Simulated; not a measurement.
Polymorphs of Be5Pt

Theory: DFT PBE, scalar-relativistic, plane waves, PAW. Settings: cutoff 420 eV, Γ-centred meshes no coarser than 0.19 Å⁻¹ for metals and 0.3 Å⁻¹ for insulators (2π included), Gaussian smearing.

Temperature and zero-point effects are left out. The comparison covers the computed candidates alone. The k mesh leaves about 4 meV/atom of noise in metals. Spin–orbit coupling is left out. No run is spin-polarised.

```
#    started from       space group  atoms  V (Å³/atom)  ΔE (meV/atom)  gap on mesh (eV)  rattle test
1   database cell   F-43m (No. 216)      6          8.9              0              0.19            -
2  a rattled cell   P-62m (No. 189)      6          9.2            129              0.00            -
3      CaCu5 type  P6/mmm (No. 191)      6          9.1            161              0.00  falls lower
```

The lowest structure: Space group F-43m (No. 216), cubic, a = 5.976 Å. Be on Wyckoff site c (1 atom of the primitive cell) is coordinated by 12 Be at 2.48 Å and 4 Pt at 2.59 Å; around Be on Wyckoff site e (4 atoms of the primitive cell) lie 6 Be at 2.10–2.12 Å, 3 Be at 2.48 Å and 3 Pt at 2.48 Å; Pt has 16 Be at 2.48–2.59 Å. Its energy against the elements is -0.458 eV/atom. Formation energies are uncorrected and refer to the lowest elemental structures computed at the same level.

```xyz
6
Lattice="0.0000 2.9882 2.9882 2.9882 0.0000 2.9882 2.9882 2.9882 0.0000" Properties=species:S:1:pos:R:3 pbc="T T T"
Be    4.4824    4.4824    4.4824
Be    2.2444    2.2444    2.2444
Be    2.2444    3.7321    3.7321
Be    3.7321    3.7321    2.2444
Be    3.7321    2.2444    3.7321
Pt    0.0000    0.0000    0.0000
```

The second: Space group P-62m (No. 189), hexagonal, a = 4.206 Å, c = 3.611 Å. Around Be on Wyckoff site c (2 atoms of the primitive cell) lie 6 Be at 2.22 Å, 3 Pt at 2.43 Å and 3 Be at 2.43 Å; Be on Wyckoff site g (3 atoms of the primitive cell) is coordinated by 8 Be at 2.22–2.24 Å and 2 Pt at 2.45 Å; around Pt lie 12 Be at 2.43–2.45 Å.

Run times: 8 of the runs behind this took 4 to 98 s of wall time each (median 27 s), on 1 to 4 threads of Arm Neoverse V1 (where recorded). Launch command of the longest: `dft run input.yaml --threads 1 --pin off --max-ram 2560MiB --backend cpu --events-out ev --progress --plain --runs-dir out`. Some hosts were shared with other jobs. The program was a development build.
